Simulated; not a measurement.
The calculation used DFT PBE, scalar-relativistic, plane waves, PAW. Settings: cutoff 420 eV, Γ-centred meshes spaced at most about 0.3 Å⁻¹ (2π included), Gaussian smearing. No spin polarisation.

All energies are static (0 K, no zero-point motion).

Two forms of In2Se3 were relaxed alike.

A.

```yaml
crystal:
  lattice:
    - [4.01123, 0.00000, 0.00000]
    - [-2.00561, 3.47382, 0.00000]
    - [0.00000, 0.00000, 10.58586]
  atoms:
    - { symbol: In, position: [0.66667, 0.33333, 0.82195] }
    - { symbol: In, position: [0.33333, 0.66667, 0.17805] }
    - { symbol: Se, position: [0.00000, 0.00000, 0.00000] }
    - { symbol: Se, position: [0.66667, 0.33333, 0.30494] }
    - { symbol: Se, position: [0.33333, 0.66667, 0.69506] }
```

B.

```yaml
crystal:
  lattice:
    - [7.34867, 0.00000, 0.00000]
    - [-3.67433, 6.36413, 0.00000]
    - [0.00000, 0.00000, 19.94370]
  atoms:
    - { symbol: In, position: [0.33878, 0.98932, 0.00116] }
    - { symbol: In, position: [0.01068, 0.34946, 0.33450] }
    - { symbol: In, position: [0.99836, 0.69701, 0.47175] }
    - { symbol: In, position: [0.00164, 0.30299, 0.97175] }
    - { symbol: In, position: [0.98932, 0.65054, 0.83450] }
    - { symbol: In, position: [0.34946, 0.33878, 0.16783] }
    - { symbol: In, position: [0.65054, 0.66122, 0.66783] }
    - { symbol: In, position: [0.66122, 0.01068, 0.50116] }
    - { symbol: In, position: [0.30135, 0.99836, 0.63841] }
    - { symbol: In, position: [0.30299, 0.30135, 0.80508] }
    - { symbol: In, position: [0.69865, 0.00164, 0.13841] }
    - { symbol: In, position: [0.69701, 0.69865, 0.30508] }
    - { symbol: Se, position: [0.68061, 0.02417, 0.63492] }
    - { symbol: Se, position: [0.62990, 0.66991, 0.45103] }
    - { symbol: Se, position: [0.93437, 0.27048, 0.82905] }
    - { symbol: Se, position: [0.95999, 0.62990, 0.61770] }
    - { symbol: Se, position: [0.34356, 0.31939, 0.30159] }
    - { symbol: Se, position: [0.06563, 0.72952, 0.32905] }
    - { symbol: Se, position: [0.97583, 0.65644, 0.96825] }
    - { symbol: Se, position: [0.66991, 0.04001, 0.28437] }
    - { symbol: Se, position: [0.31939, 0.97583, 0.13492] }
    - { symbol: Se, position: [0.27048, 0.33611, 0.66239] }
    - { symbol: Se, position: [0.66389, 0.93437, 0.99572] }
    - { symbol: Se, position: [0.33611, 0.06563, 0.49572] }
    - { symbol: Se, position: [0.65644, 0.68061, 0.80159] }
    - { symbol: Se, position: [0.33009, 0.95999, 0.78437] }
    - { symbol: Se, position: [0.72952, 0.66389, 0.16239] }
    - { symbol: Se, position: [0.37010, 0.33009, 0.95103] }
    - { symbol: Se, position: [0.04001, 0.37010, 0.11770] }
    - { symbol: Se, position: [0.02417, 0.34356, 0.46825] }
```

**Question.** Which is lower in energy, and by how much?

**Answer.** B is lower, by 49 meV/atom. A has space group P-3m1 (No. 164), 29.5 Å³/atom and a gap of 0.42 eV on its mesh; B has space group P6_1 (No. 169), 31.1 Å³/atom and a gap of 1.07 eV. Counting Se atoms around In (those within 1.25 times the shortest such distance or 1.15 times the sum of covalent radii, 1.27 where that leaves under three; a plus sign parts nearer from farther groups; a slash parts the counts of unlike sites), A has In 3+3 and B has In 4/5. Origin: A, reached from a Materials Project cell (its symmetry changed); B, reached from a Materials Project cell.

No dispersion correction is applied, so the spacing and binding between layers, chains or molecules are poorly described (P-3m1), and this can change margins and order among such cells. Kohn–Sham gaps at this level usually fall short of measured ones.
